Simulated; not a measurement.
Input and command of a calculation (plane waves; scalar-relativistic PAW potentials unless the input names others):

```yaml
crystal:
  lattice:
    - [3.27, 0.0, 0.0]
    - [0.0, 3.27, 0.0]
    - [0.0, 0.0, 3.27]
  atoms:
    - { symbol: Sc, position: [0.5, 0.5, 0.5] }
    - { symbol: Pt, position: [0.0, 0.0, 0.0] }
basis:
  ecutwfc: 500
kpoints:
  mp_grid: { grid: [14, 14, 14] }
hamiltonian:
  xc: r2scan
scf:
  occupations: { method: gaussian, width: 0.1 }
  max_iter: 100
output:
  forces: true
  eigenvalues: true
  stress: true
relax:
  adjacent_minimum: "off"
  f_tol: 0.005
  max_steps: 1
  cell: { stress_tol: 0.05 }
```

```bash
dft run input.yaml --threads 1 --pin off --max-ram 2560MiB --backend cpu --events-out ev --progress --plain --runs-dir out
```

Abridged log:
```
Basis set: ecut = 500 eV, 895 PW (Γ), exchange–correlation on 96×96×96 points (64 copies of the dense FFT grid, shifted against one another)
Bands: 19, of which v1, the nominal top of the filled ones, is band 15 counted from 1 (14 counted from 0)
Symmetry: 48 space group operations
k-points: 120 of 2744
SCF iter   1: F=—  HF=-14680.013188 eV  |F-HF|=—  |Δ(HF+E_count)|=         —  Δρ=1.99e-2  dr2=2.48e-1  dr2_τ=2.93e-2  ethr=1.77e-3  ⟨swp⟩=4.7  Hψ=9016  notcnv=0
SCF iter   2: F=—  HF=-14680.007580 eV  |F-HF|=—  |Δ(HF+E_count)|=   5.61e-3  Δρ=5.52e-3  dr2=1.74e-2  dr2_τ=6.27e-3  ethr=8.54e-4  ⟨swp⟩=2.0  Hψ=3713  notcnv=0  defer=45
SCF iter   3: F=—  HF=-14680.007836 eV  |F-HF|=—  |Δ(HF+E_count)|=   2.56e-4  Δρ=2.61e-3  dr2=1.90e-3  dr2_τ=3.00e-4  ethr=6.01e-5  ⟨swp⟩=2.0  Hψ=3747  notcnv=0  defer=45
SCF iter   4: F=—  HF=-14680.008352 eV  |F-HF|=—  |Δ(HF+E_count)|=   5.16e-4  Δρ=1.34e-3  dr2=6.01e-4  dr2_τ=4.87e-5  ethr=6.54e-6  ⟨swp⟩=2.5  Hψ=3424  notcnv=0  defer=45
SCF iter   5: F=—  HF=-14680.008374 eV  |F-HF|=—  |Δ(HF+E_count)|=   2.24e-5  Δρ=2.61e-4  dr2=1.97e-5  dr2_τ=2.67e-6  ethr=2.07e-6  ⟨swp⟩=2.0  Hψ=3044  notcnv=0  defer=45
SCF iter   6: F=—  HF=-14680.008390 eV  |F-HF|=—  |Δ(HF+E_count)|=   1.57e-5  Δρ=4.17e-5  dr2=5.31e-7  dr2_τ=7.46e-8  ethr=6.81e-8  ⟨swp⟩=2.0  Hψ=3099  notcnv=0  defer=45
SCF iter   7: F=—  HF=-14680.008398 eV  |F-HF|=—  |Δ(HF+E_count)|=   8.31e-6  Δρ=9.25e-6  dr2=2.40e-8  dr2_τ=8.95e-10  ethr=1.83e-9  ⟨swp⟩=2.1  Hψ=3111  notcnv=0  defer=45
SCF iter   8: F=—  HF=-14680.008398 eV  |F-HF|=—  |Δ(HF+E_count)|=   4.61e-8  Δρ=1.51e-6  dr2=1.27e-9  dr2_τ=9.91e-11  ethr=8.28e-11  ⟨swp⟩=2.2  Hψ=3512  notcnv=0  defer=45
SCF iter   9: F=—  HF=-14680.008398 eV  |F-HF|=—  |Δ(HF+E_count)|=   1.35e-9  Δρ=2.84e-7  dr2=5.21e-11  dr2_τ=1.65e-12  ethr=4.37e-12  ⟨swp⟩=2.1  Hψ=3352  notcnv=0  defer=45
SCF iter  10: F=-14680.008398 eV  HF=-14680.008398 eV  |F-HF|=1.82e-12  |Δ(HF+E_count)|=  1.82e-11  Δρ=2.41e-8  dr2=3.59e-13  dr2_τ=7.36e-15  ethr=1.00e-12  ⟨swp⟩=6.5  Hψ=9406  notcnv=0
SCF 1 converged in 10 iterations: F = -14680.008398 eV  dr2 = 3.59e-13
relax step   1: F+E_penalty+E_count = -14680.00839837 eV  Δ(F+E_penalty+E_count) = +0.000e0 eV  max|allowed force component| = 4.654e-29 eV/Å  Δτ_max = 0.0000 Å  P = +2.051 GPa  Ω = 34.966 Å³  (10 SCF iters, accepted)
Step failed. What follows is not a result of the run: it is the report of the last solve that finished, which converged after 10 SCF iterations.
Free energy (F): -14680.008398 eV
Harris-Foulkes:  -14680.008398 eV  (|F-HF|=1.82e-12)
Internal energy: -14680.004069 eV  (E = F + TS)
E sigma→0 (E₀):  -14680.006234 eV
Entropy (-TS):   -0.004329 eV (-2.165 meV/atom)
Fermi energy:    17.163210 eV
--- Forces (eV/Å), atoms counted from 1 ---
  atom   1  Sc     0.00000000     0.00000000     0.00000000
  atom   2  Pt     0.00000000     0.00000000     0.00000000
--- Stress (GPa, compression-positive) ---
        2.050945       0.000000       0.000000
        0.000000       2.050945       0.000000
        0.000000       0.000000       2.050945
  P = ⅓ Tr σ = 2.0509 GPa (20.509 kbar)
End of that report.
this run last wrote the structure of step 1 to <dir>
```

Find the fault.

The fault is too few relaxation steps (relax.max_steps: 80 → 1, the first being the value of the sound run). Setting it back cures it. The log, from which this was withheld above, says: «Error: variable-cell relaxation did not converge after 1 steps: max|allowed force component| = 4.65e-29 eV/Å (threshold 5.0e-3), largest principal stress residual = 2.05e0 GPa on the free part of the cell (threshold 5.0e-2). Raise `relax.max_steps` over both its present limit and 1, loosen the thresholds …» The run stopped without converging. A reference run from the same start on usual settings converged, and the end of its own relaxation has pressure 0.00 GPa, largest force 0.000 eV/Å, no gap on the mesh.

The run took 9.1 s on 1 thread of Arm Neoverse V2, with other jobs on the host, peak memory 0.43 GiB.